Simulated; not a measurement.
Input and command of a plane-wave DFT calculation:

```yaml
crystal:
  lattice:
    - [0.0, -2.8726922755, -2.8726922755]
    - [-2.8726922755, 0.0, -2.8726922755]
    - [2.8726922755, 2.8726922755, -5.7453845509]
  atoms:
    - { symbol: Ga, position: [0.0125850461, 0.009590021, -0.0018031731] }
    - { symbol: Ga, position: [0.4622448616, 0.4712299371, 0.5054095193] }
    - { symbol: As, position: [0.3875850461, 0.384590021, 0.8731968269] }
    - { symbol: As, position: [0.8875850461, 0.884590021, 0.3731968269] }
basis:
  ecutwfc: 420
kpoints:
  mp_grid: { grid: [12, 12, 10] }
hamiltonian:
  xc: pbe
scf:
  occupations: { method: gaussian, width: 0.03 }
output:
  forces: true
  stress: true
  eigenvalues: true
relax:
  adjacent_minimum: "off"
  f_tol: 0.01
  max_steps: 80
  cell: { stress_tol: 0.1 }
```

```bash
dft run input.yaml --threads 1 --pin off --max-ram 2560MiB --backend cpu --events-out ev --progress --plain --runs-dir out
```

Processor: Intel(R) Xeon(R) 6975P-C (Granite Rapids), 1 thread, on a host shared with other jobs.

Question: Estimate time, memory and problem size.

Answer: About 8.2 min on 1 thread of Intel(R) Xeon(R) 6975P-C (Granite Rapids) (shared host), peak memory 1.8 GiB. It solves 34 bands at 724 k points (the mesh reduced by the symmetry that the task leaves, which can be less than the crystal's) with about 1853 plane waves (on the last cell), in 34 SCF iterations over 5 ionic steps.
